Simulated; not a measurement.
The cell is a 6-atom cell of HgSe (P3_221) from a materials database; cell and atoms were relaxed with r2SCAN+rVV10. The symmetry is P3_221 (No. 154, trigonal); conventional cell a = 4.300 Å, c = 9.806 Å, 26.17 Å³ an atom. Around Hg lie 2 Se at 2.52 Å; around Se lie 2 Hg at 2.52 Å.

```cif
data_structure
_symmetry_space_group_name_H-M 'P3_221'
_symmetry_Int_Tables_number 154
_cell_length_a 4.2998
_cell_length_b 4.2998
_cell_length_c 9.8056
_cell_angle_alpha 90.000
_cell_angle_beta 90.000
_cell_angle_gamma 120.000
_cell_volume 157.00
loop_
_atom_site_label
_atom_site_type_symbol
_atom_site_symmetry_multiplicity
_atom_site_Wyckoff_symbol
_atom_site_fract_x
_atom_site_fract_y
_atom_site_fract_z
_atom_site_occupancy
Hg1 Hg 3 a 0.00000 0.69818 0.33333 1
Se1 Se 3 b 0.00000 0.51340 0.83333 1
```

5 runs of a PAW code on this cell differ in the functional (and in the settings that go with it). Levels are in eV from each run's valence top; v1 is the last filled band, c1 the first empty one.

Run A, mean stress +1.1 GPa (compression positive):
```tsv
point	v2	v1	c1	c2
Γ	-0.07	-0.07	2.05	4.27
M	-0.96	-0.78	2.59	3.86
K	-0.93	-0.93	3.27	3.78
A	-0.10	-0.02	3.20	3.20
L	-0.91	-0.74	2.86	3.59
H	-2.22	-0.65	3.74	4.52
```

Run B, mean stress +2.3 GPa (compression positive):
```tsv
point	v2	v1	c1	c2
Γ	-0.05	-0.05	1.23	3.27
M	-0.89	-0.73	1.65	2.84
K	-0.89	-0.89	2.25	2.75
A	-0.09	-0.01	2.21	2.21
L	-0.88	-0.71	1.91	2.60
H	-2.12	-0.65	2.74	3.42
```

Run C, mean stress +1.1 GPa (compression positive):
```tsv
point	v2	v1	c1	c2
Γ	-0.05	-0.05	1.07	3.17
M	-0.87	-0.71	1.47	2.69
K	-0.88	-0.88	2.09	2.55
A	-0.08	-0.01	2.04	2.04
L	-0.85	-0.70	1.73	2.36
H	-2.09	-0.63	2.50	3.18
```

Run D, mean stress +0.7 GPa (compression positive):
```tsv
point	v2	v1	c1	c2
Γ	-0.06	-0.06	1.52	3.72
M	-0.90	-0.74	1.99	3.25
K	-0.90	-0.90	2.64	3.11
A	-0.09	-0.02	2.58	2.58
L	-0.87	-0.71	2.26	2.91
H	-2.14	-0.63	3.06	3.79
```

Run E, mean stress -2.6 GPa (compression positive):
```tsv
point	v2	v1	c1	c2
Γ	-0.04	-0.04	0.76	2.61
M	-0.88	-0.72	1.06	2.19
K	-0.90	-0.90	1.60	2.11
A	-0.07	-0.01	1.60	1.60
L	-0.88	-0.72	1.33	2.01
H	-2.09	-0.70	2.15	2.76
```

Q: Match the runs to LDA, r2SCAN, r2SCANh, DDH-PBE0, PBE0.

A: A is PBE0, B is DDH-PBE0, C is r2SCAN, D is r2SCANh, E is LDA. In order of the gap: LDA 0.76, r2SCAN 1.07, DDH-PBE0 1.23, r2SCANh 1.52, PBE0 2.05 eV.

The values are computed, spin-unpolarised, and not measurements.

Spin-orbit coupling is left out; in compounds of Pb, Bi, Tl or Hg it can lower a gap by up to about 1 eV, split its edges or invert the bands.

The stress of a hybrid is loosely converged in these runs.

The meshes of the hybrids are coarse, so their gaps aren't converged to the digits shown.

Cost: 9 timed runs behind this (inputs of 6 atoms) took 25 s to 3.6 min of wall time each (median 1.8 min), on 2 threads of AMD EPYC 7R13 (Zen 3), plus one NVIDIA H100 GPU for 3 of the runs. Of these: LDA single point, 25 s on 2 threads; PBE band structure, 39 s on 2 threads; r2SCAN single point, 44 s on 2 threads; PBE0 single point, 1.8 min on one NVIDIA H100 GPU, with 2 threads; r2SCANh single point, 1.8 min on one NVIDIA H100 GPU, with 2 threads; r2SCAN+rVV10 relaxation, 2.2 min on 2 threads. Launch command of the longest: `dft run input.yaml --threads 2 --pin off --max-ram 29491MiB --backend cpu --events-out ev --progress --plain --runs-dir out`. The times give a sense of scale, and aren't a controlled comparison. The hosts were shared, and the program was a development build.
